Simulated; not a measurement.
Write the native input for the program that does the following.

```
Task                : relaxation of cell and atoms
Functional          : PBEsol
Potentials or basis : all-electron LAPW, scalar-relativistic
Basis error allowed : 0.001 eV/atom
k mesh              : 8 × 8 × 8
Occupations         : fermi-dirac, width 0.05 eV
Spin                : no spin polarisation
```

LaP:

```xyz
2
Lattice="0.0000 3.0125 3.0125 3.0125 0.0000 3.0125 3.0125 3.0125 0.0000" Properties=species:S:1:pos:R:3 pbc="T T T"
La    0.0000    0.0000    0.0000
P     3.0125    3.0125    3.0125
```

These files were run (other wordings do the same):

input.yaml

```yaml
crystal:
  lattice:
    - [0.0, 3.0125, 3.0125]
    - [3.0125, 0.0, 3.0125]
    - [3.0125, 3.0125, 0.0]
  atoms:
    - { symbol: La, position: [0.0, 0.0, 0.0] }
    - { symbol: P, position: [0.5, 0.5, 0.5] }
kpoints:
  mp_grid: { grid: [8, 8, 8] }
scf:
  occupations: { method: fermi_dirac, width: 0.05 }
hamiltonian:
  xc: pbesol
  pseudopotentials: { kind: all_electron, lapw: { basis_error: 0.001 } }
output:
  forces: true
  stress: true
relax:
  f_tol: 0.02
  max_steps: 60
  cell: {}
```

Potentials or basis: all-electron LAPW, scalar-relativistic.

Command:

```bash
$ dft run input.yaml --threads 2 --pin off --max-ram 6144MiB --backend cpu --events-out ev --progress --plain --runs-dir out
```

It gave:

| Item | Value |
| --- | --- |
| Relaxed volume | 26.72 Å³/atom |
| Relaxed cell | a = 4.228 Å, b = 4.228 Å, c = 4.228 Å, α = 60.00°, β = 60.00°, γ = 60.00° |
| Space group after relaxing (to 0.05 Å) | Fm-3m (No. 225) |
| Energy gained by relaxing | 3.3 meV/atom |
| Ionic steps | 4 |
| Pressure after relaxing | 0.0 GPa |

Run time: 7.4 s on 2 threads of Arm Neoverse V2, with other jobs on the host, peak memory 0.27 GiB.
